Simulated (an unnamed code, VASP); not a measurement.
# One calculation of AlGaN2, two programs

INCAR

```
SYSTEM = AlGaN2
PREC = Accurate
ENCUT = 520
EDIFF = 1E-7
ISMEAR = 0
SIGMA = 0.02
LREAL = .False.
LASPH = .True.
NELM = 100
ALGO = Normal
ISIF = 2
LWAVE = .False.
LCHARG = .True.
GGA = PE
LELF = .True.
LVHAR = .True.
NBANDS = 21
```

File KPOINTS:

```
Automatic mesh
0
Gamma
  10 10 6
  0 0 0
```

Contents of POSCAR:

```
AlGaN2
1.0
    3.2283504745      0.0000000000      0.0000000000
    0.0000000000      3.2283504745      0.0000000000
    0.0000000000      0.0000000000      4.8124721030
Al Ga N
1 1 2
Direct
    0.5000000000      0.5000000000      0.5000000000
    0.0000000000      0.0000000000      0.0000000000
    0.5000000000      0.0000000000      0.7478552171
    0.0000000000      0.5000000000      0.2521447829
```

Input for the unnamed code:

```yaml
crystal:
  lattice:
    - [3.2283504745, 0.0, 0.0]
    - [0.0, 3.2283504745, 0.0]
    - [0.0, 0.0, 4.812472103]
  atoms:
    - { symbol: Al, position: [0.5, 0.5, 0.5] }
    - { symbol: Ga, position: [0.0, 0.0, 0.0] }
    - { symbol: "N", position: [0.5, 0.0, 0.7478552171] }
    - { symbol: "N", position: [0.0, 0.5, 0.2521447829] }
basis:
  ecutwfc: 420
kpoints:
  mp_grid: { grid: [10, 10, 6] }
hamiltonian:
  xc: pbe
scf:
  occupations: { method: gaussian, width: 0.02 }
output:
  forces: true
  stress: true
  eigenvalues: true
```

Alike in both runs: task single point; functional PBE; k mesh 10 × 10 × 6; occupations gaussian, width 0.02 eV; no spin polarisation.

```csv
,VASP,unnamed code
version,VASP 6.6.1,unnamed code
potentials or method,"VASP PAW PBE potentials, release 64 (Al, Ga_d, N)","scalar-relativistic, plane waves, PAW"
plane-wave cutoff (eV),520,420
valence electrons in the cell,26,26
```

|  | VASP | unnamed code | unnamed code less VASP |
| --- | --- | --- | --- |
| gap on the k mesh at the Fermi level (eV) | 1.77 | 1.77 | -0.001 |
| least direct gap on the mesh (eV) | 1.77 | 1.77 | -0.001 |
| pressure (GPa) | -16.3 | -16.3 | +0.01 |
| largest component of the traceless stress (GPa) | 5.30 | 5.30 | -0.004 |
| rms of the force components (eV/Å) | 0.337 | 0.326 | -0.0117 |

Atom by atom the forces differ by 0.012 eV/Å (rms over components).

Caveats: so large a pressure means that the cell lies far from this level's equilibrium, or that cutoff or potentials fall short (VASP).

How long it took:

- unnamed code: 13 s of wall time on 1 thread (processor not recorded), started by `dft run input.yaml --threads 1 --pin off --max-ram 1331MiB --backend cpu --events-out ev --progress --plain --runs-dir out`.

Each time is that of a single run on a shared host, so it is rough. A time includes anything else that the run computed. The unnamed code was a development build.
